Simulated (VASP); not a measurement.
Runs of VASP 6.6.1 on DyAs. The structure is cubic, space group Fm-3m (No. 225). The conventional cell has a = 5.780 Å, b = 5.780 Å, c = 5.780 Å, α = 90.00°, β = 90.00°, γ = 90.00°. Around Dy (site symmetry m-3m) lie 6 As at 2.89 Å. As (site symmetry m-3m) is surrounded by 6 Dy at 2.89 Å. 

```tsv
task	level	k mesh	gap on the mesh (eV)	pressure (GPa)	moment (μB)	relaxed volume (Å³/atom)
relaxation of cell and atoms	r2SCAN	8 × 8 × 8	none	0.0	4.96	24.74
relaxation of cell and atoms	revTPSS	8 × 8 × 8	none	0.0	4.89	24.13
phonons	r2SCAN	6 × 6 × 6	-	-	(b)	-
relaxation of cell and atoms	r2SCAN+D3(BJ)	8 × 8 × 8	none	0.1	4.96	(a)
```

Alike in all rows: potentials or basis VASP PAW PBE potentials, release 64 (Dy, As); spin collinear, ferromagnetic start; cell relaxed; cutoff (eV) 600; smearing gaussian 0.05 eV.

Question: Fill in the values left out.

Answer: (a) 24.28; (b) 4.86.

Caveats: the magnetic or orbital state may not be the lowest; the PAW data sets were made with another functional, which shifts forces and pressure a little; spin-orbit coupling is left out, which moves the levels of the heavy elements; without U or exact exchange the f levels are misplaced, which can close gaps and shift moments and volumes; pairwise dispersion overbinds metals, which lowers pressure and volume (some runs).

A k mesh can miss the band edges, and the runs leave out spin-orbit coupling on As, Dy.

A gap of «none» marks a metal or a gap under the smearing width.

Wall times: r2SCAN+D3(BJ) cell relaxation (2 atoms), 15 min; r2SCAN cell relaxation (2 atoms), 18 min; revTPSS cell relaxation (2 atoms), 19 min; r2SCAN phonon run, 33 min. They ran on one MPI rank of Intel Xeon Platinum 8488C (Sapphire Rapids). Launch command: `mpirun -np 1 vasp_std > vasp.out`. The times give a sense of scale, and aren't a controlled comparison. The hosts were shared with other jobs.
